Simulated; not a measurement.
Crystal: SnS.

```
Sn S
1.0
     0.00000    2.90000    2.90000
     2.90000    0.00000    2.90000
     2.90000    2.90000    0.00000
Sn S
1 1
Direct
  0.50000 0.50000 0.50000
  0.00000 0.00000 0.00000
```

Measurements of this composition are mostly on another form, of space group No. 62.

- Program: an electronic-structure code
- Task: relaxation of cell and atoms
- Functional: PBEsol
- Potentials or basis: built-in PAW
- Cutoff: 420 eV (not typed: the program's choice for these potentials)
- k mesh: 8 × 8 × 8
- Occupations: fermi-dirac, width 0.05 eV
- Spin: no spin polarisation

At the start: volume 24.39 Å³/atom.

Problem. Where does the relaxation end?

Solution. It ends after 5 steps and the volume is 23.63 Å³/atom (-3.1 %); space group Fm-3m (No. 225, to 0.05 Å).

Step by step:
```csv
step,energy change (eV),largest force (eV/Å),volume (Å³)
1,0.0000,0.0000,48.78
2,-0.0064,0.0000,46.44
3,-0.0090,0.0000,47.30
4,-0.0090,0.0000,47.27
5,-0.0088,0.0000,47.27
```

Final structure:
```cif
data_structure
_symmetry_space_group_name_H-M 'P 1'
_symmetry_Int_Tables_number 1
_cell_length_a 4.0584
_cell_length_b 4.0584
_cell_length_c 4.0584
_cell_angle_alpha 60.000
_cell_angle_beta 60.000
_cell_angle_gamma 60.000
_cell_volume 47.27
loop_
_atom_site_label
_atom_site_type_symbol
_atom_site_fract_x
_atom_site_fract_y
_atom_site_fract_z
_atom_site_occupancy
Sn1 Sn 0.50000 0.50000 0.50000 1
S1 S 0.00000 0.00000 0.00000 1
```

Caveat: the plane-wave basis is chosen anew once the cell has moved, so the energies of steps on either side of that aren't comparable; the PAW data sets come from PBE, with cores solved anew for the run's functional, which leaves a small shift of forces and pressure.

Run time: the PBEsol cell relaxation behind this (2 atoms in its input) took 4.4 s on 2 threads of Arm Neoverse V1, with a peak memory of 0.32 GiB. Launch command: `dft run input.yaml --threads 2 --pin off --max-ram 5632MiB --backend cpu --events-out ev --progress --plain --runs-dir out`. The host was shared with other jobs. The program was a development build.
